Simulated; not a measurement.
Runs of the program on ScGe. It takes space group Cmcm (No. 63, orthorhombic). The conventional cell has a = 4.010 Å, b = 10.102 Å, c = 3.775 Å, α = 90.00°, β = 90.00°, γ = 90.00°. Ge (site symmetry m2m) is surrounded by 2 Ge at 2.61 Å and 5 Sc at 2.76 to 2.80 Å. Sc (site symmetry m2m) has 7 Ge at 2.76 to 3.04 Å as nearest neighbours. The cell comes from a database or a generator and needn't be the stable form of this composition.

```csv
level,cutoff (eV),gap on the mesh (eV),pressure (GPa),relaxed volume (Å³/atom)
r2SCAN,500,none,0.0,(a)
LDA,420,none,0.0,17.99
PBEsol,420,none,0.0,18.57
BLYP,420,none,0.0,20.15
```

Alike in all rows: task relaxation of cell and atoms; potentials or basis built-in PAW; no spin polarisation; cell relaxed; k mesh 5 × 5 × 5; smearing fermi-dirac 0.05 eV.

Fill in the values left out.

(a) 19.06.

Caveats: the plane-wave basis is chosen anew once the cell has moved, so the energies of steps on either side of that aren't comparable; the PAW data sets come from PBE, with cores solved anew for the run's functional, which leaves a small shift of forces and pressure; the potentials were made for another functional, which shifts forces and pressure (some runs).

A k mesh can miss the band edges, and the runs leave out spin-orbit coupling on Ge.

A gap of «none» marks a metal or a gap under the smearing width.

Not every run made on this cell is shown here.

Wall-clock times with 4 atoms in the input: PBEsol cell relaxation, 13 s; LDA cell relaxation, 13 s; BLYP cell relaxation, 15 s; r2SCAN cell relaxation, 50 s. They ran on 2 threads of Arm Neoverse N1 or Arm Neoverse V2. Each time covers all that its run computed. The hosts were shared, so the times are rough. The program was a development build.
